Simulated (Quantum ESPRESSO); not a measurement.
BW:

```
W B
1.0
     1.58091   -4.24112    0.00000
     1.58091    4.24112    0.00000
     0.00000    0.00000    3.09513
W B
2 2
Direct
  0.14461 0.85539 0.25000
  0.85539 0.14461 0.75000
  0.43898 0.56102 0.25000
  0.56102 0.43898 0.75000
```

The cell comes from a database or a generator and needn't be the stable form of this composition.

```yaml
Program: Quantum ESPRESSO 7.5
Task: single point
Functional: PBEsol
Potentials_or_basis: GBRV 1.5 PBEsol
Cutoff: 762 eV
Density_cutoff: 6095 eV
k_mesh: 9 × 9 × 9
Occupations: fermi-dirac, width 0.05 eV
Spin: no spin polarisation
```

On this cell: pressure -3.4 GPa; largest force 0.040 eV/Å; band gap on the k mesh none (metal or under the smearing width).

The same run follows on a disturbed copy (atoms moved at random, drawn with an rms of 0.05 Å):

```xyz
4
Lattice="1.5809 -4.2411 0.0000 1.5809 4.2411 0.0000 0.0000 0.0000 3.0951" Properties=species:S:1:pos:R:3 pbc="T T T"
W     1.5908    2.9973    0.7898
W     1.5535   -3.0682    2.3083
B     1.5791    0.4827    0.7685
B     1.5358   -0.4699    2.2857
```

What changes?

The energy (extrapolated to zero smearing) moves by +22.4 meV/atom; pressure -1.6 GPa; largest force 1.281 eV/Å; band gap on the k mesh none (metal or under the smearing width).

Forces on the atoms (eV/Å):
```
W   -0.544 -0.344 -0.535
W    0.180  1.081  0.191
B   -0.128  0.299 -0.225
B    0.492 -1.036  0.569
```

Stress tensor (GPa, compression positive):
```
-2.02 -0.20  0.43
-0.20  0.30  0.34
 0.43  0.34 -3.07
```

Timing: of two timed runs behind this (PBEsol single point; inputs of 4 atoms), the shorter took 89 s of wall time and the longer 3.1 min, on 2 MPI ranks of Intel Xeon Platinum 8375C (Ice Lake). Launch command of the longer: `OMP_NUM_THREADS=1 mpirun -n 2 pw.x -nk 2 -in pw.in > pw.out`. The hosts were shared, so the times are rough.
